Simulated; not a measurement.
Crystal: MnAlGe.

```
Ge Mn Al
1.0
     3.91400    0.00000    0.00000
     0.00000    3.91400    0.00000
     0.00000    0.00000    5.93300
Ge Mn Al
2 2 2
Cartesian
  0.0000 1.9570 4.2718
  1.9570 0.0000 1.6612
  1.9570 1.9570 0.0000
  0.0000 0.0000 0.0000
  0.0000 1.9570 1.6197
  1.9570 0.0000 4.3133
```

Base run:

| Item | Value |
| --- | --- |
| Program | unnamed code |
| Functional | PBEsol |
| Potentials or basis | all-electron LAPW, scalar-relativistic |
| Cutoff | 259 eV (chosen from the basis error) |
| Basis error allowed | 0.002 eV/atom |
| k mesh | 7 × 7 × 5 |
| Occupations | fermi-dirac, width 0.05 eV |
| Spin | collinear spin, ferromagnetic start |
| Starting moments | [0.0, 0.0, 4.0, 4.0, 0.0, 0.0] μB |

Its results: pressure -5.5 GPa; net moment 3.45 μB per cell; site moments Ge -0.06; Mn +1.80; Al -0.02 μB; largest force 0.762 eV/Å.

Task: The run is repeated on the same cell with these changes: functional from PBEsol to r2SCAN. What comes out?

Result: Pressure -0.3 GPa; net moment 4.61 μB per cell; site moments Ge -0.12; Mn +2.57; Al -0.08 μB; largest force 1.430 eV/Å.

Caveats: forces of over 1 eV/Å show positions far from the minimum, so gaps and moduli don't describe the material at rest (some runs).

Wall times with 6 atoms in the input: PBEsol band structure, 51 s; r2SCAN band structure, 83 s. They ran on 4 threads of Arm Neoverse V1. Launch command: `dft run input.yaml --threads 4 --pin off --max-ram 14336MiB --backend cpu --events-out ev --progress --plain --runs-dir out`. The times give a sense of scale, and aren't a controlled comparison. The hosts were shared, and the program was a development build.
